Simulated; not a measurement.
A run of the program:

input

```
crystal:
  lattice:
    - [3.158743, 0.0, 0.0]
    - [0.0, 3.158743, 0.0]
    - [0.0, 0.0, 4.459663]
  atoms:
    - { symbol: Zr, position: [0.0, 0.0, 0.0] }
    - { symbol: Ti, position: [0.5, 0.5, 0.5] }
    - { symbol: "N", position: [0.5, 0.5, 0.0] }
    - { symbol: "N", position: [0.0, 0.0, 0.5] }
hamiltonian:
  xc: { exchange: pbe, correlation: pbe, exx: { coeff: 0.25, omega: 0.6 } }
  pseudopotentials: { kind: paw }
kpoints:
  mp_grid: { grid: [4, 4, 3] }
scf:
  occupations: { method: fermi_dirac, width: 0.05 }
output:
  forces: true
  stress: true
  eigenvalues: true
```

Hardware: 1 × NVIDIA H100 80GB HBM3 with 2 threads of AMD EPYC 7R13 Processor (Zen 3), with other jobs on the host.

Task: Estimate the wall time of this run.

Result: Run time: 11 s on 1 × NVIDIA H100 80GB HBM3 with 2 threads of AMD EPYC 7R13 Processor (Zen 3), with other jobs on the host, peak memory 1.8 GiB. Counts: scf iterations 22, plane waves 855, k points 12, bands 21.
